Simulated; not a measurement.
# GaCu$_{3}$: how the k-point mesh moves the results

These are results of an electronic-structure code, DFT PBE, scalar-relativistic, plane waves, PAW, not measurements.

```
CELL_PARAMETERS angstrom
3.63627 0.03300 0.00707
0.03300 3.68399 0.00848
0.00707 0.00848 3.61709
ATOMIC_POSITIONS crystal
Ga 0.98762 0.99897 0.99713
Cu 0.49182 0.99911 0.48165
Cu 0.48518 0.50125 0.00895
Cu 0.99798 0.48033 0.50043
```

```
plane-wave cutoff : 420 eV
occupation rule   : Gaussian smearing, 0.1 eV
spin treatment    : unpolarised
```

The atoms stay fixed while the k-point mesh is varied. ΔE is the energy extrapolated to zero smearing, less that of the reference run (8×8×8). The cell was strained and its atoms displaced at random, so that forces don't vanish. The meshes are Γ-centred. Pressure is positive in compression.

| mesh | ΔE (meV/atom) | P (GPa) | largest change of a force component (eV/Å) | irreducible points |
| --- | --- | --- | --- | --- |
| 1×1×1 | 2012 | 24.09 | 1.071 | 1 |
| 2×2×2 | -222 | 4.65 | 0.094 | 8 |
| 4×4×4 | ? | ? | ? | ? |
| 6×6×6 | -2.65 | 7.06 | 0.012 | 112 |
| 8×8×8 | 0.00 | 7.04 | 0.000 | 260 |

Problem. Fill in the withheld rows.

Solution. The withheld rows:

```
 mesh  ΔE (meV/atom) P (GPa) largest change of a force component (eV/Å) irreducible points
4×4×4           2.86     7.21                                       0.013                  36
```

1 further run of this set didn't finish or converge.

Timing: 5 timed runs behind this (PBE single point; inputs of 4 atoms) took 0.52 to 24 s of wall time each (median 4.1 s), on 2 threads (processor not recorded). The program was a development build.
